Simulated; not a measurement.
**IrPt under changes of volume**

One of the cells (15.111 Å³/atom); the others are scaled copies at fixed shape and fractional positions:

```
CELL_PARAMETERS angstrom
1.39242 0.80392 4.49970
-1.39242 0.80392 4.49970
0.00000 -1.60783 4.49970
ATOMIC_POSITIONS crystal
Pt 0.50000 0.50000 0.50000
Ir 0.00000 0.00000 0.00000
```

The cell comes from a database or a generator and needn't be the stable form of this composition.

* Program: an electronic-structure code
* Functional: PBEsol
* Potentials or basis: built-in PAW
* Cutoff: 420 eV (not typed: the program's choice for these potentials)
* k mesh: 11 × 11 × 11
* Occupations: fermi-dirac, width 0.05 eV
* Spin: no spin polarisation

```csv
volume (Å³/atom),energy over the lowest point (meV/atom),pressure (GPa)
14.204,?,?
14.506,0.00,0.7
14.809,5.24,-5.9
15.111,22.19,-11.7
15.413,49.42,-16.8
15.715,85.67,-21.3
16.017,129.79,-25.2
```

Problem. What does the run at 14.204 Å³/atom give?

Solution. Energy over the lowest point 8.09 meV/atom; pressure 8.2 GPa.

Worked out: A Birch-Murnaghan fit of order 3 (a polynomial in V^(-2/3)) to the other rows has its minimum at 14.53 Å³/atom with B0 = V·E''(V) = 337 GPa and B' = 5.3 at fixed shape and positions, which overstates the stiffness. It gives 8.16 meV/atom at 14.204 Å³/atom, against the run's 8.09, and -dE/dV = 8.2 GPa, against 8.2.

Energies are extrapolated to zero smearing.

Caveats: the PAW data sets come from PBE, with cores solved anew for the run's functional, which leaves a small shift of forces and pressure.

Run times: 7 timed runs behind this (PBEsol single point; inputs of 2 atoms) took 2.7 to 4.5 s of wall time each (median 2.9 s), on one thread of Intel Xeon at 2.3 GHz. Launch command: `dft run input.yaml --threads 1 --pin off --max-ram 3584MiB --backend cpu --events-out ev --progress --plain --runs-dir out`. The hosts were shared, so the times are rough. The program was a development build.
